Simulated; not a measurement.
CsI at 2 GPa: from Born charge to LO–TO splitting and polaron coupling

Level of theory: DFT PBE, scalar-relativistic, plane waves, PAW. Settings: 420 eV plane-wave cutoff, Γ-centred 6×6×6 mesh, fixed occupations. No spin polarisation. Phonons by linear response, acoustic sum rule imposed.

The cell, relaxed at 2 GPa:
```
Cs I
1.0
     0.00000    3.72348    3.72348
     3.72348    0.00000    3.72348
     3.72348    3.72348    0.00000
Cs I
1 1
Direct
  0.00000 0.00000 0.00000
  0.50000 0.50000 0.50000
```

Spin–orbit coupling is left out, which matters for heavy elements.

Linear response gives ν_TO = 78.5 cm⁻¹, Born charges ±1.214 e (positive on Cs) and ε∞ = 2.986. The primitive cell holds 103.247 Å³, and the masses are 132.905 and 126.904 amu.

Question: Find ν_LO and the static dielectric constant.

Answer: The long-wave field adds a restoring force: ω_LO² − ω_TO² = Z*²e²/(ε_vac ε∞ μV). In these units ν_LO² − ν_TO² = 4.92064×10⁷ Z*²/(μ V ε∞) cm⁻², with μ = m₁m₂/(m₁ + m₂) = 64.918 amu: 3622 cm⁻². So ν_LO = √(78.5² + 3622) = 98.9 cm⁻¹, and the run gives 98.9. Lyddane–Sachs–Teller then gives ε0 = ε∞ (ν_LO/ν_TO)² = 4.74, against 4.74 in the run (it forms both from the same three quantities, so the match checks the arithmetic only). Between ν_TO and ν_LO the dielectric function is negative and an undamped crystal reflects fully: a reststrahlen band from 101.1 to 127.4 μm.

Question: What do the Clausius–Mossotti polarisability and the Szigeti charge come to?

Answer: With the Lorentz local field, α = (3V/4π)(ε∞ − 1)/(ε∞ + 2) = 9.82 Å³ for the pair, and e_S = 3Z*/(ε∞ + 2) = 0.73 e. The Born charge includes the electrons' response to the dipole's own local field, and e_S takes that enhancement out. The Lorentz field assumes point-like polarisable ions, a fair picture at this small ε∞.

Question: How strongly does a slow electron couple to the LO mode?

Answer: For one isotropic parabolic band, Fröhlich's constant is α_F = (1/ε∞ − 1/ε0) √(m* Ry/ħω_LO), with Ry = 13.606 eV, ħω_LO = 12.3 meV and m* in free-electron masses: α_F = 0.1239 × 33.31 × √m* = 4.13 √m*. The band mass isn't part of this run; for m* = 0.1, 0.3 and 1 it gives 1.31, 2.26, 4.13. In weak coupling the polaron lies α_F ħω_LO below the band edge (28 meV at m* = 0.3) with a mass m*(1 + α_F/6); past α_F of about 5 or 6 that expansion fails. A semilocal functional's ε∞ tends to be too large, which taken alone lowers α_F.

This rock-salt form isn't the usual stable structure of the compound at low pressure.

Cost: the PBE phonon run behind this took 66 s on one thread (processor not recorded). The program was a development build.
